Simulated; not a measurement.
# YTl: levels with and without spin–orbit coupling

```
CELL_PARAMETERS angstrom
3.75100 0.00000 0.00000
0.00000 3.75100 0.00000
0.00000 0.00000 3.75100
ATOMIC_POSITIONS crystal
Y 0.50000 0.50000 0.50000
Tl 0.00000 0.00000 0.00000
```

Atoms are numbered in the order listed.

The cell is COD entry 1527195, as deposited and not checked against the literature; nothing was relaxed.

Levels of theory: DFT, PBE, all-electron LAPW, scalar-relativistic; DFT, PBE, all-electron LAPW, Dirac equation with spin-orbit coupling.

The runs use a Γ-centred 11×11×11 k mesh, Fermi–Dirac smearing of 0.08 eV, basis error target 0.25 meV/atom, no spin polarisation.

Levels between -4 and 3 eV, each run counted from its own valence-band top where it has a gap, else its Fermi level. Scalar levels are listed once for both spins; with the coupling every spinor state is counted. Levels near the edges of the range can cross them.

At Γ (0.000, 0.000, 0.000) the scalar-relativistic levels are -0.16 (×2). What are they with spin–orbit coupling?

-0.14 (×4), 1.93 (×2).

At X (0.000, 0.500, 0.000) the scalar-relativistic levels are -0.02, 0.60 (×2). What are they with spin–orbit coupling?

-0.01 (×2), 0.36 (×2), 0.78 (×2).

At M (0.500, 0.500, 0.000) the scalar-relativistic levels are -1.48 (×2), -0.12, 2.36 (×2). What are they with spin–orbit coupling?

-1.82 (×2), -1.21 (×2), -0.09 (×2), 2.36 (×2), 2.38 (×2).

Of two timed runs behind this (inputs of 2 atoms), the shorter needed 32 s of wall time and the longer 5.3 min, on one thread of Arm Neoverse V2 (where recorded). Launch command of the longer: `dft run input.yaml --threads 1 --pin off --max-ram 2048MiB --backend cpu --events-out ev --progress --plain --runs-dir out`. Some hosts were shared, and the program was a development build.
